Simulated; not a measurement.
**Does relaxation matter for the field gradients of K3NaBe2F8?**

Start: a computed structure from the Materials Project (it need not be an observed phase), atoms as given.

```cif
data_K3NaBe2F8
_symmetry_space_group_name_H-M 'P-3m1'
_symmetry_Int_Tables_number 164
_cell_length_a 5.6762
_cell_length_b 5.6762
_cell_length_c 7.3639
_cell_angle_alpha 90.000
_cell_angle_beta 90.000
_cell_angle_gamma 120.000
loop_
_atom_site_label
_atom_site_type_symbol
_atom_site_symmetry_multiplicity
_atom_site_Wyckoff_symbol
_atom_site_fract_x
_atom_site_fract_y
_atom_site_fract_z
K1 K 2 d 0.3333 0.6667 0.6769
K3 K 1 a 0.0000 0.0000 0.0000
Na Na 1 b 0.0000 0.0000 0.5000
Be Be 2 d 0.3333 0.6667 0.2312
F7 F 2 d 0.3333 0.6667 0.0246
F9 F 6 i 0.1836 0.8164 0.3104
```

One atom of each set is listed.

Method: Kohn–Sham DFT, PBE, plane waves and PAW, scalar-relativistic, 420 eV cutoff, Γ-centred 5×5×4 k-points, Fermi–Dirac smearing 0.02 eV.

The largest force at the start is 0.098 eV/Å. Relaxing the ions at fixed cell moves them by 0.017 Å at most (atom 8, F) and 0.011 Å rms.

```json
{"site": "K1", "moved (Å)": "0.016", "first shell before": "10 F at 2.56–3.07 Å", "first shell after": "10 F at 2.56–3.06 Å", "V_zz before (10²¹ V/m²)": "-0.24", "η before": "0.00"}
{"site": "K3", "moved (Å)": "0.000", "first shell before": "12 F at 2.91–3.28 Å", "first shell after": "12 F at 2.91–3.28 Å", "V_zz before (10²¹ V/m²)": "-0.88", "η before": "0.00"}
{"site": "Na", "moved (Å)": "0.000", "first shell before": "6 F at 2.28 Å", "first shell after": "6 F at 2.29 Å", "V_zz before (10²¹ V/m²)": "-0.35", "η before": "0.00"}
{"site": "Be", "moved (Å)": "0.013", "first shell before": "4 F at 1.52–1.58 Å", "first shell after": "4 F at 1.53–1.58 Å", "V_zz before (10²¹ V/m²)": "-0.21", "η before": "0.00"}
{"site": "F7", "moved (Å)": "0.017", "first shell before": "1 Be at 1.52 Å", "first shell after": "1 Be at 1.53 Å", "V_zz before (10²¹ V/m²)": "5.74", "η before": "0.00"}
{"site": "F9", "moved (Å)": "0.006", "first shell before": "1 Be at 1.58 Å", "first shell after": "1 Be at 1.58 Å", "V_zz before (10²¹ V/m²)": "5.35", "η before": "0.02"}
```

(1) How do the gradients change?

Answers

(1) 

```tsv
site	V_zz after	η after	change of V_zz
K1	-0.30	0.00	-0.06
K3	-0.86	0.00	+0.02
Na	-0.36	0.00	-0.01
Be	-0.21	0.00	0.00
F7	5.81	0.00	+0.07
F9	5.37	0.01	+0.02
```

The largest change of V_zz is on F7, from 5.74 to 5.81. The whole tensor moves most on F9, by 0.15 along its most changed direction. In per cent, |V_zz| changes by -2 on K, 0 to +1 on F (all sites that start above 0.5).

Time and hardware: of two timed runs behind this (inputs of 14 atoms), the shorter needed 17 s of wall time and the longer 40 s, on one thread of Intel Xeon Platinum 8259CL (Skylake/Cascade Lake). Launch command: `dft run input.yaml --threads 1 --pin off --max-ram 2560MiB --backend cpu --events-out ev --progress --plain --runs-dir out`. The hosts were shared, and the program was a development build.
